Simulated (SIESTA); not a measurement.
A run of SIESTA 5.4.2 is set up as follows.

The input run.py:

```python
from ase.io import read
from ase.calculators.siesta import Siesta
from ase.units import Ry, GPa

atoms = read("POSCAR")

fdf = {
    'SCFMustConverge': False,
    'OccupationFunction': 'FD',
    'ElectronicTemperature': '0.05 eV',
    'MaxSCFIterations': '120',
    'SCF.Mixer.Method': 'Pulay',
    'SCF.Mixer.Weight': '0.25',
    'SCF.Mixer.History': '8',
    'SCF.DM.Tolerance': '5.0e-05',
    'SCF.H.Tolerance': '1.0e-03 eV',
    'WriteForces': 'true',
    'Charge.Mulliken': 'end',
    'PAO.Basis': ['Zr.1 5', 'n=4 0 2', '  3.497 0.000', 'n=5 0 2', '  9.004 0.000', 'n=4 1 2', '  4.065 0.000', 'n=5 1 1', '  9.004', 'n=4 2 2', '  7.326 0.000'],
}
calc = Siesta(
    label="ZrO2",
    command="siesta < PREFIX.fdf > PREFIX.out",
    pseudo_path="pseudos",
    pseudo_qualifier="",
    xc=('GGA', 'AM05'),
    basis_set="DZP",
    mesh_cutoff=800 * Ry,
    energy_shift=0.003 * Ry,
    kpts=[4, 4, 4],
    spin="non-polarized",
    fdf_arguments=fdf,
)
atoms.calc = calc

print(f"energy = {atoms.get_potential_energy():.6f} eV")
free = atoms.get_potential_energy(force_consistent=True)
print(f"free energy = {free:.6f} eV")
print("forces (eV/A):")
print(atoms.get_forces(apply_constraint=False).round(6))
print("stress (GPa, Voigt order, tension positive):", (atoms.get_stress() / GPa).round(4))
```

POSCAR

```
ZrO2
1.0
    5.1487000000      0.0000000000      0.0000000000
    0.0000000000      5.2023000000      0.0000000000
   -0.8477618041      0.0000000000      5.2551587544
Zr O
4 8
Direct
    0.2762000000      0.4603000000      0.7090000000
    0.7238000000      0.9603000000      0.7910000000
    0.7238000000      0.5397000000      0.2910000000
    0.2762000000      0.0397000000      0.2090000000
    0.0694000000      0.1685000000      0.8463000000
    0.9306000000      0.6685000000      0.6537000000
    0.9306000000      0.8315000000      0.1537000000
    0.0694000000      0.3315000000      0.3463000000
    0.4490000000      0.7441000000      0.9792000000
    0.5510000000      0.2441000000      0.5208000000
    0.5510000000      0.2559000000      0.0208000000
    0.4490000000      0.7559000000      0.4792000000
```

Potentials or basis: PseudoDojo 0.4 standard (PBEsol files), DZP (energy shift 0.003 Ry; two zetas on semicore shells).

Run with:

```bash
$ python run.py
```

Task: Estimate the band gap on the k mesh.

Result: 3.41 eV, indirect (least direct gap 3.49 eV).

Task: Predict the pressure.

Result: 4.0 GPa.

Stress tensor (GPa, compression positive):
```
 4.27  0.00 -0.35
 0.00  4.52  0.00
-0.35  0.00  3.30
```

Caveat: the potentials were made for another functional, which shifts forces and pressure; the basis of atomic orbitals isn't converged, which shifts pressures, moduli and gaps.

**Experimental background.**

“The Role of Oxygen Vacancies in Phase Transition and the Optical Absorption Properties within Nanocrystalline ZrO2”, 2024, pmc:11173411 quotes, for a bulk crystal of ZrO2: band gap 5.83 eV (direct).

Against the measured direct gap of ZrO2, 5.83 eV (direct; quoted in “The Role of Oxygen Vacancies in Phase Transition and the Optical Absorption Properties within Nanocrystalline ZrO2”, 2024, pmc:11173411), the calculated 3.49 eV is off by -2.34 eV. Spin-orbit coupling on Zr is left out. The value is that of AM05 in an atomic basis (PseudoDojo 0.4 standard (PBEsol files), DZP (energy shift 0.003 Ry; two zetas on semicore shells)), whose error adds to the functional's, on a finite k mesh, which can miss the band edges, without temperature or zero-point motion. Semilocal functionals fall short of measured gaps as a rule.

A run of the AM05 single point behind this (12 atoms in its input) took 3 min of wall time on one thread of Intel Xeon 6975P-C (Granite Rapids). The host was shared with other jobs, which can slow a run.
